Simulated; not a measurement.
## ¹⁷O NMR of the central transition in SrH2O2

Cell: a computed structure from the Materials Project (it need not be an observed phase), atoms as given.

```cif
data_SrH2O2
_symmetry_space_group_name_H-M 'Pmc2_1'
_symmetry_Int_Tables_number 26
_cell_length_a 3.9969
_cell_length_b 6.0779
_cell_length_c 10.0721
_cell_angle_alpha 90.000
_cell_angle_beta 90.000
_cell_angle_gamma 90.000
loop_
_atom_site_label
_atom_site_type_symbol
_atom_site_symmetry_multiplicity
_atom_site_Wyckoff_symbol
_atom_site_fract_x
_atom_site_fract_y
_atom_site_fract_z
Sr1 Sr 2 b 0.5000 0.3465 0.3412
Sr3 Sr 2 a 0.0000 0.1602 0.6605
H5 H 2 b 0.5000 0.4261 0.0910
H7 H 2 a 0.0000 0.0644 0.9081
H9 H 2 b 0.5000 0.0889 0.0387
H11 H 2 a 0.0000 0.3739 0.9666
O13 O 2 b 0.5000 0.5862 0.1046
O15 O 2 a 0.0000 0.9029 0.9007
O17 O 2 b 0.5000 0.1051 0.1354
O19 O 2 a 0.0000 0.3833 0.8694
```

One atom of each set is listed.

The numbers come from a DFT calculation (PBE, plane waves and PAW, scalar-relativistic, 420 eV cutoff, Γ-centred 6×4×3 k-points, Fermi–Dirac smearing 0.02 eV).

¹⁷O has I = 5/2 and Q = -25.58 mb (Pyykkö 2018); at 11.7 T its Larmor frequency is ν₀ = 67.6 MHz. Only the quadrupole interaction is simulated: positions count from each site's isotropic chemical shift, and shift anisotropy, dipolar and J coupling are left out.

(1) Simulate the second-order pattern (static powder, Gaussian broadening 2 kHz) of site O17 (1 H at 0.98 Å; also 1 H at 2.00 Å, 3 Sr at 2.54–2.58 Å).

## Answers

(1) The calculation gives C_Q = -8.33 MHz and η = 0.07, so ν_Q = 1.25 MHz and the centre of gravity lies at -91.3 ppm (-6.17 kHz).

(offset (kHz), height): (-24.10, 1), (-22.87, 12), (-21.63, 49), (-20.40, 84), (-19.16, 100), (-17.92, 85), (-16.69, 66), (-15.45, 56), (-14.22, 51), (-12.98, 47), (-11.74, 44), (-10.51, 42), (-9.27, 41), (-8.04, 40), (-6.80, 39), (-5.56, 38), (-4.33, 38), (-3.09, 38), (-1.85, 37), (-0.62, 36), (0.62, 31), (1.85, 30), (3.09, 32), (4.33, 34), (5.56, 36), (6.80, 41), (8.03, 47), (9.27, 62), (10.51, 83), (11.74, 63), (12.98, 15), (14.21, 1)

At O17 V_zz points along its bond to H (within 1°).

The largest force is 0.4 eV/Å, so the atoms aren't at the calculated equilibrium and relaxing them would move these values.

Hardware: 1 thread of Intel Xeon Platinum 8488C (Sapphire Rapids) (x86_64; 2 cores open to the job, memory cap 2.5 GiB, no GPU), a shared host with a load of 0.4 a core. Wall time 34 s, CPU time 34 s, peak memory 0.65 GiB.
